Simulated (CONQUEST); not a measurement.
NiPt: single point with PBE

The system is NiPt.

```
Pt Ni
1.0
     2.70994    0.00000    0.00000
     0.00000    2.70994    0.00000
     0.00000    0.00000    3.57832
Pt Ni
1 1
Direct
  0.00000 0.00000 0.00000
  0.50000 0.50000 0.50000
```

The cell comes from a database or a generator and needn't be the stable form of this composition.

```json
{
  "Program": "CONQUEST 1.3",
  "Task": "single point",
  "Functional": "PBE",
  "Potentials or basis": "PseudoDojo NC PBE, DZP, grid cutoff 150 Ha",
  "k mesh": "8 × 8 × 6",
  "Occupations": "fermi-dirac, width 0.05 eV",
  "Spin": "collinear spin, ferromagnetic start",
  "Starting moments": "[0.0, 1.0] μB"
}
```

| Property | Result |
| --- | --- |
| Pressure | 7.9 GPa |
| Band gap on the k mesh | none (metal or under the smearing width) |
| Net moment | 1.20 μB per cell |
| Site moments | Pt +0.37; Ni +0.82 μB |
| Mulliken charges | Pt -0.04; Ni +0.04 e |

Stress tensor (GPa, compression positive):
```
7.81 0.00 0.00
0.00 7.81 0.00
0.00 0.00 7.99
```

It took 9.6 min on 1 thread of AMD EPYC 7571 (shared host), peak memory 0.72 GiB.

Caveat: Mulliken charges move with the basis; the basis of atomic orbitals isn't converged, which shifts pressures, moduli and gaps. Spin-orbit coupling is left out, which matters for the levels of Pt.
